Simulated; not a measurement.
A plane-wave DFT run (scalar-relativistic PAW potentials unless the input names others): input and command.

```yaml
crystal:
  lattice:
    - [3.8436915284, 0.0, 0.0]
    - [0.0, 3.8436915284, 0.0]
    - [0.0, 0.0, 3.8436915284]
  atoms:
    - { symbol: Ti, position: [0.5, 0.5, 0.5] }
    - { symbol: Pb, position: [0.0, 0.0, 0.0] }
    - { symbol: O, position: [0.0, 0.5, 0.5] }
    - { symbol: O, position: [0.5, 0.0, 0.5] }
    - { symbol: O, position: [0.5, 0.5, 0.0] }
basis:
  ecutwfc: 420
kpoints:
  mp_grid: { grid: [8, 8, 8] }
hamiltonian:
  xc: pbe
scf:
  occupations: { method: gaussian, width: 0.02 }
  NELM: 60
  max_iter: 60
output:
  forces: true
  eigenvalues: true
  stress: true
```

```bash
dft run input.yaml --threads 1 --pin off --max-ram 2560MiB --backend cpu --events-out ev --progress --plain --runs-dir out
```

Problem. What will the program do with this input?

Solution. The program refuses it, because of a keyword of another program (scf.NELM: not typed → 60). Without that key it is accepted.

Abridged log:
```
Error: YAML parse error: error: line 20 column 3: unknown field `NELM`, expected one of max_iter, algorithm, n_extra_bands, self_checks, convergence, lower_state_search, omitted_lower_state_checks, lower_solution_reach, mixing, occupations, eigensolver, initial_density, exx
  --> <input>:20:3
   |
18 | scf:
19 |   occupations: { method: gaussian, width: 0.02 }
20 |   NELM: 60
   |   ^ unknown field `NELM`, expected one of max_iter, algorithm, n_extra_bands, self_checks, convergence, lower_state_search, omitted_lower_state_checks, lower_solution_reach, mixing, occupations, eigensolver, initial_density, exx
21 |   max_iter: 60
22 | output:
   |
```